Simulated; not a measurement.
Space group I-42d (No. 122). a = 5.678 Å, b = 5.678 Å, c = 9.016 Å, α = 90.00°, β = 90.00°, γ = 90.00°
| atom | site | symmetry | x | y | z |
| --- | --- | --- | --- | --- | --- |
| Ge | 4a | -4.. | 0.0000 | 0.0000 | 0.0000 |
| S | 8d | .2. | 0.2281 | 0.2500 | 0.1250 |

Equation of state of this GeS2 structure (not necessarily the ground state), with shape and atoms relaxed at each volume where symmetry leaves them free. Level of theory: DFT r2SCAN, scalar-relativistic, plane waves, PAW.

Cutoff 500 eV; k points 6×6×6 on the computed 6-atom cell (Γ-centred); Gaussian smearing, width 0.02 eV; no spin polarisation.

| V (Å³/atom) | E − E(largest V) (meV/atom) | P (GPa) | gap on mesh (eV) |
| --- | --- | --- | --- |
| 22.770 | 1.26 | 1.55 | 2.79 |
| 23.496 | -3.82 | 0.70 | 2.89 |
| 24.223 | -5.43 | 0.01 | 2.99 |
| 24.950 | -3.94 | -0.65 | 3.06 |
| 25.676 | 0.00 | -1.15 | 3.12 |

Q: Fit a third-order Birch–Murnaghan equation to E(V).

A: V0 = 24.22 Å³/atom, B0 = 22 GPa, B0' = 4.6.

This form isn't the usual stable structure of the compound.

Cost: 5 runs of about 9.7 core-minutes in all, on Intel Xeon Platinum 8488C (Sapphire Rapids) (shared hosts).